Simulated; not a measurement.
## NMR crystallography of CsMgAsH12O10: given against relaxed positions

Start: a Materials Project structure (computed, not necessarily an observed phase), atoms as given.

Space group F-43m (No. 216); a = 10.1317 Å.

```csv
site,Wyckoff,site symmetry,x,y,z
Cs,4c,-43m,0.7500,0.2500,0.7500
Mg,4a,-43m,0.0000,0.0000,0.0000
H,48h,..m,0.4433,0.2611,0.5567
As,4d,-43m,0.2500,0.7500,0.2500
O16,24f,2.mm,0.5000,0.2046,0.5000
O22,16e,.3m,0.6531,0.3469,0.3469
```

One atom of each set is listed; the run and its k-mesh use a cell of 25 atoms with edges of 7.16, 7.16, 7.16 Å.

Computed with an electronic-structure code: DFT, PBE, plane waves and PAW, scalar-relativistic, 420 eV cutoff, Γ-centred 4×4×4 k-points, Fermi–Dirac smearing 0.02 eV.

The largest force at the start is 0.39 eV/Å. Relaxing the ions at fixed cell moves them by 0.013 Å at most (atom 7, H) and 0.010 Å rms.

| site | moved (Å) | first shell before | first shell after | V_zz before (10²¹ V/m²) | η before |
| --- | --- | --- | --- | --- | --- |
| H | 0.013 | 1 O at 0.99 Å | 1 O at 1.00 Å | 2.95 | 0.15 |
| O16 | 0.005 | 2 H at 0.99 Å, 1 Mg at 2.07 Å | 2 H at 1.00 Å, 1 Mg at 2.08 Å | -12.22 | 0.77 |
| O22 | 0.011 | 1 As at 1.70 Å; also 3 H at 1.63 Å | 1 As at 1.71 Å; also 3 H at 1.62 Å | 12.16 | 0.00 |

**Question.** How do the gradients change?

**Answer.** 

| site | V_zz after | η after | change of V_zz |
| --- | --- | --- | --- |
| H | 2.75 | 0.16 | -0.20 |
| O16 | -12.24 | 0.75 | -0.02 |
| O22 | 12.50 | 0.00 | +0.34 |

The largest change of V_zz is on O22, from 12.16 to 12.50. In per cent, |V_zz| changes by -7 on H, 0 to +3 on O (all sites that start above 0.5). Sites without a gradient aren't listed.

The lattice is static: at room temperature water may turn and average the couplings of its hydrogen.

Of two timed runs behind this (inputs of 25 atoms), the shorter took 21 s of wall time and the longer 40 s, on one thread of Intel Xeon Platinum 8259CL (Skylake/Cascade Lake). Launch command: `dft run input.yaml --threads 1 --pin off --max-ram 2560MiB --backend cpu --events-out ev --progress --plain --runs-dir out`. The hosts were shared with other jobs. The program was a development build.
